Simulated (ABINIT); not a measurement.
# HfS2 (P-3m1) in ABINIT: notebook

The runs below take HfS2 through single point, with PBE.

Everything below comes from runs of ABINIT 10.8.3 (patched build). Logs are shortened: lines on timing, memory, paths and dates and some standing lists are left out, and cuts for length are marked. The log counts tension as positive stress, the text compression.

**1. The cell of the first run**

It takes space group P-3m1 (No. 164, trigonal). The conventional cell has a = 3.640 Å, b = 3.640 Å, c = 6.056 Å, α = 90.00°, β = 90.00°, γ = 120.00°. Around Hf (site symmetry -3m) lie 6 S at 2.54 Å. S (site symmetry 3m) has 3 Hf at 2.54 Å as nearest neighbours.

The cell is a database's computed one.

**2. Single point, PBE, 23.16 Å³/atom (uniaxial strain of 0 %)**

run.abi

```
# Pseudopotentials
pp_dirpath "./"
pseudos "Hf.GGA_PBE-JTH.xml, S.GGA_PBE-JTH.xml"

# Structure
acell 3*1.0
rprim
     6.8779684858     0.0000000000     0.0000000000
    -3.4389842429     5.9564954351     0.0000000000
     0.0000000000     0.0000000000    11.4433545989
ntypat 2
znucl 72 16
natom 3
typat 1 2 2
xcart
     0.0000000000     0.0000000000     0.0000000000
    -0.0000000003     3.9709969569     2.7011803942
     3.4389842432     1.9854984782     8.7421742047

# Plane-wave basis
ecut 544.227725 eV
pawecutdg 40.0
pawxcdev 0

# k points
kptopt 1
ngkpt 8 8 5
nshiftk 1
shiftk 0.0 0.0 0.0

# Exchange and correlation
ixc 11

# Bands and occupations
nband 16
occopt 3
tsmear 0.05 eV

# SCF cycle
nstep 100
tolvrs 1.0e-9

# Output
iomode 3
prtwf 0
prteig 0
prtebands 0
enunit 1
prtden 1
prtvha 1
prtvclmb 1
prtpot 1
```

Potentials or basis: JTH PAW PBE v2.0.

Run with:

```
$ abinit run.abi > log 2>&1
```

run.abo:

```text
.Version 10.8.3 of ABINIT
 Symmetries : space group P-3 m 1 (#164); Bravais hP (primitive hexag.)
================================================================================
 Values of the parameters that define the memory need of the present run
     intxc =       0    ionmov =       0      iscf =      17    lmnmax =      18
     lnmax =       6     mgfft =      48  mpssoang =       3    mqgrid =    3258
     natom =       3  nloc_mem =       2    nspden =       1   nspinor =       1
    nsppol =       1      nsym =      12    n1xccc =       1    ntypat =       2
    occopt =       3   xclevel =       2
       mpw =        2020          nfft =       43200          nkpt =          40
 PAW method is used; the additional fine FFT grid is defined by:
   mgfftf=        72    nfftf =    115200
================================================================================
================================================================================

--------------------------------------------------------------------------------
------------- Echo of variables that govern the present computation ------------
--------------------------------------------------------------------------------
 -outvars: echo values of preprocessed input variables --------
            acell      1.0000000000E+00  1.0000000000E+00  1.0000000000E+00 Bohr
              amu      1.78490000E+02  3.20660000E+01
             ecut      2.00000000E+01 Hartree
           enunit           1
              ixc          11
         kptrlatt        8    0    0      0    8    0      0    0    5
          kptrlen      5.50237479E+01
            natom           3
            nband          16
            ngfft          30      30      48
          ngfftdg          40      40      72
             nkpt          40
            nstep         100
             nsym          12
           ntypat           2
           occopt           3
        pawecutdg      4.00000000E+01 Hartree
         pawxcdev           0
        prtebands           0
           prteig           0
           prtpot           1
         prtvclmb           1
           prtvha           1
            prtwf           0
            rprim      6.8779684858E+00  0.0000000000E+00  0.0000000000E+00
                      -3.4389842429E+00  5.9564954351E+00  0.0000000000E+00
                       0.0000000000E+00  0.0000000000E+00  1.1443354599E+01
          spgroup         164
           tolvrs      1.00000000E-09
           tsmear      1.83746611E-03 Hartree
            typat      1  2  2
           useylm           1
           xangst      0.0000000000E+00  0.0000000000E+00  0.0000000000E+00
                      -6.7347316197E-17  2.1013610926E+00  1.4294031062E+00
                       1.8198320888E+00  1.0506805463E+00  4.6261593597E+00
            xcart      0.0000000000E+00  0.0000000000E+00  0.0000000000E+00
                      -1.2726798293E-16  3.9709969567E+00  2.7011803942E+00
                       3.4389842429E+00  1.9854984784E+00  8.7421742047E+00
             xred      0.0000000000E+00  0.0000000000E+00  0.0000000000E+00
                       3.3333333333E-01  6.6666666667E-01  2.3604795000E-01
                       6.6666666667E-01  3.3333333333E-01  7.6395205000E-01
            znucl       72.00000   16.00000

================================================================================

 chkinp: Checking input parameters for consistency.

================================================================================
== DATASET  1 ==================================================================

--- !DatasetInfo
iteration_state: {dtset: 1, }
dimensions: {natom: 3, nkpt: 40, mband: 16, nsppol: 1, nspinor: 1, nspden: 1, mpw: 2020, }
cutoff_energies: {ecut:  20.0, pawecutdg:  40.0, }
electrons: {nelect:   2.40000000E+01, charge:   0.00000000E+00, occopt:   3.00000000E+00, tsmear:   1.83746611E-03, }
meta: {optdriver: 0, ionmov: 0, optcell: 0, iscf: 17, paral_kgb: 0, }
...

 Exchange-correlation functional for the present dataset will be:
  GGA: Perdew-Burke-Ernzerhof functional - ixc=11
  J.P.Perdew, K.Burke, M.Ernzerhof, PRL 77, 3865 (1996)

 Real(R)+Recip(G) space primitive vectors, cartesian coordinates (Bohr,Bohr^-1):
 R(1)=  6.8779685  0.0000000  0.0000000  G(1)=  0.1453918  0.0839420  0.0000000
 R(2)= -3.4389842  5.9564954  0.0000000  G(2)=  0.0000000  0.1678840  0.0000000
 R(3)=  0.0000000  0.0000000 11.4433546  G(3)=  0.0000000  0.0000000  0.0873870
 Unit cell volume ucvol=  4.6881808E+02 bohr^3
 Angles (23,13,12)=  9.00000000E+01  9.00000000E+01  1.20000000E+02 degrees

 Coarse grid specifications (used for wave-functions):
[... 57 lines left out ...]
  sigma(3 3)= -7.03930060E-05  sigma(2 1)=  0.00000000E+00

--- !ResultsGS
iteration_state: {dtset: 1, }
comment   : Summary of ground state results
lattice_vectors:
- [  6.8779685,   0.0000000,   0.0000000, ]
- [ -3.4389842,   5.9564954,   0.0000000, ]
- [  0.0000000,   0.0000000,  11.4433546, ]
lattice_lengths: [   6.87797,    6.87797,   11.44335, ]
lattice_angles: [ 90.000,  90.000, 120.000, ] # degrees, (23, 13, 12)
lattice_volume:   4.6881808E+02
convergence: {deltae:  3.467E-12, res2:  7.266E-10, residm:  3.488E-04, diffor: null, }
etotal    :  -7.08571890E+01
entropy   :   0.00000000E+00
fermie    :   6.49458045E-02
cartesian_stress_tensor: # hartree/bohr^3
- [ -4.13816363E-05,   0.00000000E+00,   0.00000000E+00, ]
- [  0.00000000E+00,  -4.13816362E-05,   0.00000000E+00, ]
- [  0.00000000E+00,   0.00000000E+00,  -7.03930060E-05, ]
pressure_GPa:   1.5020E+00
xred      :
- [  0.0000E+00,   0.0000E+00,   0.0000E+00, Hf]
- [  3.3333E-01,   6.6667E-01,   2.3605E-01,  S]
- [  6.6667E-01,   3.3333E-01,   7.6395E-01,  S]
cartesian_forces: # hartree/bohr
- [ -0.00000000E+00,  -3.01367949E-29,  -0.00000000E+00, ]
- [  1.17446535E-28,   2.18491763E-28,   3.18152763E-03, ]
- [ -1.17446535E-28,  -1.88354968E-28,  -3.18152763E-03, ]
force_length_stats: {min:   3.01367949E-29, max:   3.18152763E-03, mean:   2.12101842E-03, }
...

 Integrated electronic density in atomic spheres:
 ------------------------------------------------
 Atom  Sphere_radius  Integrated_density
    1        2.41119          9.39995289
    2        1.90380          3.61482046
    3        1.90380          3.61482046

================================================================================

 ----iterations are completed or convergence reached----

 Mean square residual over all n,k,spin=   33.013E-07; max=  34.881E-05
 reduced coordinates (array xred) for    3 atoms
       0.000000000000      0.000000000000      0.000000000000
       0.333333333333      0.666666666667      0.236047950001
       0.666666666667      0.333333333333      0.763952049999
 rms dE/dt=  1.7163E-02; max dE/dt=  3.6407E-02; dE/dt below (all hartree)
    1       0.000000000000      0.000000000000      0.000000000000
    2      -0.000000000000     -0.000000000000     -0.036407348803
    3       0.000000000000      0.000000000000      0.036407348803

 cartesian coordinates (angstrom) at end:
    1      0.00000000000000     0.00000000000000     0.00000000000000
    2     -0.00000000000000     2.10136109264286     1.42940310617890
    3      1.81983208876259     1.05068054632143     4.62615935973286

 cartesian forces (hartree/bohr) at end:
    1     -0.00000000000000    -0.00000000000000    -0.00000000000000
    2      0.00000000000000     0.00000000000000     0.00318152762712
    3     -0.00000000000000    -0.00000000000000    -0.00318152762712
 frms,max,avg= 1.4997865E-03 3.1815276E-03   0.000E+00  0.000E+00  0.000E+00 h/b

 cartesian forces (eV/Angstrom) at end:
    1     -0.00000000000000    -0.00000000000000    -0.00000000000000
    2      0.00000000000000     0.00000000000000     0.16360072843052
    3     -0.00000000000000    -0.00000000000000    -0.16360072843052
 frms,max,avg= 7.7122123E-02 1.6360073E-01   0.000E+00  0.000E+00  0.000E+00 e/A
 length scales=  1.000000000000  1.000000000000  1.000000000000 bohr
              =  0.529177210544  0.529177210544  0.529177210544 angstroms
 Fermi (or HOMO) energy (eV) =   1.76727   Average Vxc (eV)=  -9.57454
 Eigenvalues (   eV  ) for nkpt=  40  k points:
 kpt#   1, nband= 16, wtk=  0.00313, kpt=  0.0000  0.0000  0.0000 (reduced coord)
 -60.85212  -29.49610  -29.38173  -29.38173  -11.82744  -10.17760   -3.36918   -1.57600
  -1.57600    1.09653    1.12036    1.12036    3.20392    3.20392    3.87905    6.69142
 prteigrs : prtvol=0 or 1, do not print more k-points.

--- !EnergyTerms
iteration_state     : {dtset: 1, }
comment             : Components of total free energy in Hartree
kinetic             :  1.41387792137286E+01
hartree             :  1.75996725329048E+01
xc                  : -1.64175935055831E+01
Ewald energy        : -4.65583702365569E+01
psp_core            :  5.08333655764184E+00
local_psp           : -2.89920903000934E+01
PAW spherical_terms : -1.57109304202252E+01
internal            : -7.08571961581835E+01
'-kT*entropy'       : -1.45327449646214E-08
total_energy        : -7.08571961727162E+01
total_energy_eV     : -1.92812253336303E+03
...

--- !EnergyTermsDC
iteration_state     : {dtset: 1, }
comment             : '"Double-counting" decomposition of free energy'
band_energy         : -1.30743027792776E+01
Ewald energy        : -4.65583702365569E+01
psp_core            :  5.08333655764184E+00
xc_dc               : -2.25081480681487E+01
PAW spherical_terms :  6.20029553889450E+00
internal            : -7.08571889874468E+01
'-kT*entropy'       : -1.45327449646214E-08
total_energy_dc     : -7.08571890019796E+01
total_energy_dc_eV  : -1.92812233823734E+03
...

--- !EnergyTermsWithPAWCore
iteration_state     : {dtset: 1, }
comment             : 'Components of total free energy, including PAW core contributions'
Total energy        : -1.58770531757391E+04
Total energy DC     : -1.58770531685684E+04
Total energy (eV)   : -4.32036626413017E+05
Total energy DC (eV): -4.32036626217891E+05
...

 Cartesian components of stress tensor (hartree/bohr^3)
  sigma(1 1)= -4.13816363E-05  sigma(3 2)=  0.00000000E+00
  sigma(2 2)= -4.13816362E-05  sigma(3 1)=  0.00000000E+00
  sigma(3 3)= -7.03930060E-05  sigma(2 1)=  0.00000000E+00

-Cartesian components of stress tensor (GPa)         [Pressure=  1.5020E+00 GPa]
- sigma(1 1)= -1.21748977E+00  sigma(3 2)=  0.00000000E+00
- sigma(2 2)= -1.21748977E+00  sigma(3 1)=  0.00000000E+00
- sigma(3 3)= -2.07103374E+00  sigma(2 1)=  0.00000000E+00

== END DATASET(S) ==============================================================
================================================================================

 -outvars: echo values of variables after computation  --------
            acell      1.0000000000E+00  1.0000000000E+00  1.0000000000E+00 Bohr
           etotal     -7.0857189002E+01
            fcart     -0.0000000000E+00 -3.0136794949E-29 -0.0000000000E+00
                       1.1744653507E-28  2.1849176338E-28  3.1815276271E-03
                      -1.1744653507E-28 -1.8835496843E-28 -3.1815276271E-03
            rprim      6.8779684858E+00  0.0000000000E+00  0.0000000000E+00
                      -3.4389842429E+00  5.9564954351E+00  0.0000000000E+00
                       0.0000000000E+00  0.0000000000E+00  1.1443354599E+01
           strten     -4.1381636272E-05 -4.1381636158E-05 -7.0393005956E-05
                       0.0000000000E+00  0.0000000000E+00  0.0000000000E+00
           xangst      0.0000000000E+00  0.0000000000E+00  0.0000000000E+00
                      -6.7347316197E-17  2.1013610926E+00  1.4294031062E+00
                       1.8198320888E+00  1.0506805463E+00  4.6261593597E+00
             xred      0.0000000000E+00  0.0000000000E+00  0.0000000000E+00
                       3.3333333333E-01  6.6666666667E-01  2.3604795000E-01
                       6.6666666667E-01  3.3333333333E-01  7.6395205000E-01
 Calculation completed.
```

Wall time 41 s (1 thread of Arm Neoverse V2, shared host); peak memory 0.16 GiB.

Results:

```yaml
Free_energy: -1928.1223 eV
Pressure: 1.5 GPa
Largest_force: 0.164 eV/Å
Band_gap_on_the_k_mesh: 1.22 eV, indirect (least direct gap 1.93 eV)
Valence_electrons_inside_the_program's_atomic_spheres: Hf 9.40; S 3.61
```

Caveat: spin-orbit coupling is left out, which moves the levels of the heavy elements; an odd mesh through Γ misses points on the zone boundary, where band edges often lie; this functional lacks dispersion, which binds the layers, so the pressure and a relaxed spacing across them are unreliable.

**3. Single point, PBE, 22.23 Å³/atom (uniaxial strain of -4 %)**

Changes to run.abi since step 2:

```diff
@@ -9,3 +9,3 @@
     -3.4389842429     5.9564954351     0.0000000000
-     0.0000000000     0.0000000000    11.4433545989
+     0.0000000000     0.0000000000    10.9856204149
 ntypat 2
@@ -16,4 +16,7 @@
      0.0000000000     0.0000000000     0.0000000000
-    -0.0000000003     3.9709969569     2.7011803942
-     3.4389842432     1.9854984782     8.7421742047
+    -0.0000000003     3.9709969569     2.5931331784
+     3.4389842432     1.9854984782     8.3924872365
+chkprim 0
+chksymtnons 0
+tolsym 1.0e-6
```

Potentials or basis: JTH PAW PBE v2.0.

Run with:

```
$ abinit run.abi > log 2>&1
```

Wall time 41 s (1 thread of Arm Neoverse V2, shared host); peak memory 0.16 GiB.

The run converged. Its results:

```yaml
Free_energy: -1928.0420 eV
Pressure: 5.3 GPa
Largest_force: 0.839 eV/Å
Band_gap_on_the_k_mesh: 1.21 eV, indirect (least direct gap 1.90 eV)
Valence_electrons_inside_the_program's_atomic_spheres: Hf 9.44; S 3.64
```

Caveat: spin-orbit coupling is left out, which moves the levels of the heavy elements; an odd mesh through Γ misses points on the zone boundary, where band edges often lie; this functional lacks dispersion, which binds the layers, so the pressure and a relaxed spacing across them are unreliable.
